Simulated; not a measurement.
**BN: a prediction, then the measurements**

Theory: DFT PBE, scalar-relativistic, plane waves, PAW.

Settings: cutoff 420 eV, Γ-centred mesh 12×12×12 on the computed 2-atom cell, Gaussian smearing of 0.02 eV; no spin polarisation.

Relaxed structure:

```xyz
2
Lattice="0.0000 1.8124 1.8124 1.8124 0.0000 1.8124 1.8124 1.8124 0.0000" Properties=species:S:1:pos:R:3 pbc="T T T"
B     1.8124    1.8124    1.8124
N     0.9062    0.9062    0.9062
```

| Item | Value |
| --- | --- |
| Space group | F-43m (No. 216) |
| Volume per atom | 5.95 Å³ |
| Formation energy from the elements' standard states (uncorrected) | -1.174 eV/atom |
| Kohn–Sham band gap | 4.46 eV, indirect from Γ to X |
| Orbital (Löwdin) character of the top 1 eV of the valence band | N 2p 84 %, B 2p 15 % |
| Orbital (Löwdin) character of the lowest 1 eV of the conduction band | B 2p 56 %, N 2s 31 %, unprojected 10 % |
| Electron masses at the edge by direction of the standard setting (m_e; one valley, along these axes only; no spin-orbit coupling) | x: 0.91; y: 0.30; z: 0.30 |
| Hole masses at the edge by direction of the standard setting (m_e; one valley, along these axes only; no spin-orbit coupling) | x: 0.53, 0.53, 0.50; y: 0.53, 0.53, 0.50; z: 0.53, 0.53, 0.50 |
| Electronic dielectric constant xx, yy, zz (independent particles) | 4.7, 4.7, 4.7 |
| Bader charge by site (e) | B (1 in the cell) 2.16, N (1 in the cell) -2.16 |

**Against measurements.**

Measured lattice constant a of BN: 3.6152 Å (295 K; “Equation of state of cubic boron nitride at high pressures and temperatures”, 2007, arxiv:cond-mat/0702656). This calculation gives 3.625 Å (+0.3 %). The calculation is for 0 K without zero-point motion. Against the measured band gap of BN, 6.2 eV (indirect; a printed reference work (data compilation)), the calculated 4.46 eV is off by -1.74 eV. Kohn–Sham gaps of semilocal functionals fall short of measured ones as a rule.

The cell was relaxed from a distorted copy of a database structure. Löwdin shares on free-atom orbitals overweight diffuse shells in the empty bands.

Timing: 3 of the runs behind this (inputs of 2 atoms) took 1.3 to 15 s of wall time each, on one thread of Intel Xeon 6975P-C (Granite Rapids). For example: PBE cell relaxation, 1.3 s; PBE single point, 15 s. Launch command: `dft run input.yaml --threads 1 --pin off --max-ram 2048MiB --backend cpu --events-out ev --progress --plain --runs-dir out`. This isn't a like-for-like benchmark. The hosts were shared with other jobs. The program was a development build.
